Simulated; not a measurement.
Crystal: Ag.

```
Ag
1.0
     0.00000    2.04275    2.04275
     2.04275    0.00000    2.04275
     2.04275    2.04275    0.00000
Ag
1
Cartesian
  0.0000 0.0000 0.0000
```

Base run:

```yaml
Program: an electronic-structure code
Functional: r2SCAN
Potentials_or_basis: all-electron LAPW, scalar-relativistic
Cutoff: 240 eV (chosen from the basis error)
Basis_error_allowed: 0.001 eV/atom
k_mesh: 11 × 11 × 11
Occupations: fermi-dirac, width 0.05 eV
Spin: no spin polarisation
```

Its results: pressure 1.2 GPa.

Problem. After a change of settings the same cell gave: pressure -2.9 GPa. Which change was it?
A. functional from r2SCAN to PBEsol
B. functional from r2SCAN to LDA
C. functional from r2SCAN to PBE

Solution. A.

Run times: 4 timed runs behind this needed 3.5 to 4.4 s of wall time each, on one thread of Intel Xeon 6975P-C (Granite Rapids). The hosts were shared, so the times are rough. The program was a development build.
